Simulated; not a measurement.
Stress against strain in LiF

```yaml
crystal:
  lattice:
    - [0.00000, 2.01400, 2.01400]
    - [2.01400, 0.00000, 2.01400]
    - [2.01400, 2.01400, 0.00000]
  atoms:
    - { symbol: Li, position: [0.00000, 0.00000, 0.00000] }
    - { symbol: F, position: [0.50000, 0.50000, 0.50000] }
```

Atoms are numbered in the order listed.

The cell comes from COD entry 1010990, which wasn't checked; take it as a given geometry.

These are results of an electronic-structure code, DFT, LDA, all-electron LAPW, scalar-relativistic, not measurements.

The runs use a Γ-centred 10×10×10 k mesh, Fermi–Dirac smearing of 0.03 eV, basis error target 1 meV/atom, no spin polarisation.

The strain is applied along the Cartesian axes of the cell as listed (the other components stay zero). Fractional coordinates are held (clamped ions).

σ is the change of stress from the unstrained cell, whose pressure is -6.39 GPa (positive in compression); in σ tension is positive, so slopes are stress–strain coefficients at that pressure.

Only quantities that a quadratic follows smoothly over the whole series are listed; rougher ones are left out.

```csv
εxx = εyy,σzz (GPa),σxx (GPa)
-0.0300,-2.48,-5.11
-0.0200,-1.61,-3.16
-0.0100,-0.79,-1.47
0.0000,0.00,0.00
0.0200,1.46,2.34
0.0300,2.13,3.26
```

Task: Fit the series and read off the stiffness at zero strain.

Result: Least-squares fits y = p0 + p1 x + p2 x² to the rows give σzz (GPa): p1 = 76.8, p2 = -190; σxx (GPa): p1 = 139, p2 = -1000. So 2 C12 = 77 GPa and C11 + C12 = 139 GPa.

Task: One run, at εxx = εyy = 0.0100, is withheld. Predict its row.

Result: The fits give 0.75, 1.29; the run gave 0.75, 1.26.

Run times: 6 timed runs behind this (inputs of 2 atoms) needed 5.4 to 5.7 s of wall time each (median 5.5 s), on one thread of Arm Neoverse V2. Launch command: `dft run input.yaml --threads 1 --pin off --max-ram 3072MiB --backend cpu --events-out ev --progress --plain --runs-dir out`. The hosts were shared, so the times are rough. The program was a development build.
